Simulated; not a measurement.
**AlGaAs2: computed properties**

Computed with an electronic-structure code, DFT PBEsol, scalar-relativistic, plane waves, PAW.

Plane waves to 420 eV, a k mesh through Γ of 12×12×12 on the computed 4-atom cell and Gaussian smearing (0.02 eV); no spin polarisation.

The structure is relaxed at this level of theory with its symmetry kept. Whether it is the stable form of this composition wasn't checked.

```cif
data_structure
_symmetry_space_group_name_H-M 'R3m:H'
_symmetry_Int_Tables_number 160
_cell_length_a 4.0085
_cell_length_b 4.0085
_cell_length_c 19.6329
_cell_angle_alpha 90.000
_cell_angle_beta 90.000
_cell_angle_gamma 120.000
_cell_volume 273.20
loop_
_atom_site_label
_atom_site_type_symbol
_atom_site_symmetry_multiplicity
_atom_site_Wyckoff_symbol
_atom_site_fract_x
_atom_site_fract_y
_atom_site_fract_z
_atom_site_occupancy
Al1 Al 3 a 0.00000 0.00000 0.00023 1
Ga1 Ga 3 a 0.33333 0.66667 0.16653 1
As1 As 3 a 0.66667 0.33333 0.20833 1
As2 As 3 a 0.33333 0.66667 0.04157 1
```

```
Space group                                                                                                                                                                                                                         : R3m (No. 160)
Volume per atom                                                                                                                                                                                                                     : 22.77 Å³
Formation energy from the elements' standard states (uncorrected)                                                                                                                                                                   : -0.374 eV/atom
Kohn–Sham band gap                                                                                                                                                                                                                  : 0.82 eV, direct at Γ
Löwdin character of the top 1 eV of the valence band                                                                                                                                                                                : As 4p 77 %, Ga 4p 12 %, Al 3p 8 %
Löwdin character of the lowest 1 eV of the conduction band                                                                                                                                                                          : Al 3p 20 %, Ga 4p 19 %, Ga 4s 18 %, As 4p 16 %, As 4s 16 %, unprojected 9 %
Electron masses at the edge by Cartesian direction of the computed cell, whose vectors are (2.004, 1.157, 6.544), (-2.004, 1.157, 6.544), (0.000, -2.314, 6.544) Å (m_e; degenerate bands sorted by energy; no spin-orbit coupling) : x: 0.055; y: 0.055; z: 0.082
Hole masses at the edge by Cartesian direction of the computed cell, whose vectors are (2.004, 1.157, 6.544), (-2.004, 1.157, 6.544), (0.000, -2.314, 6.544) Å (m_e; degenerate bands sorted by energy; no spin-orbit coupling)     : x: 0.59, 0.096, 0.10; y: 0.56, 0.097, 0.099; z: 1.0, 1.0, 0.055
Bulk modulus                                                                                                                                                                                                                        : 71 GPa
Its pressure derivative                                                                                                                                                                                                             : 4.5
Bader charges (e)                                                                                                                                                                                                                   : Al (1 in the cell) 1.95, Ga (1 in the cell) 0.66, As (1 in the cell) -0.98, As (1 in the cell) -1.64
```

Time and hardware: 13 of the runs behind this took 0.42 s to 3.1 min of wall time each (median 58 s), on 1 to 4 threads of Intel Xeon Platinum 8488C (Sapphire Rapids) or Intel Xeon at 2.7 GHz (where recorded). For example: PBEsol fixed-volume relaxation (7 runs), 50 s to 1.7 min each on one thread; PBEsol cell relaxation, 93 s on 2 threads; PBEsol single point, 3.1 min on one thread. Launch command of the longest: `dft run input.yaml --threads 1 --pin off --max-ram 2560MiB --backend cpu --events-out ev --progress --plain --runs-dir out`. Each time covers all that its run computed. Some hosts were shared, so the times are rough. The program was a development build.
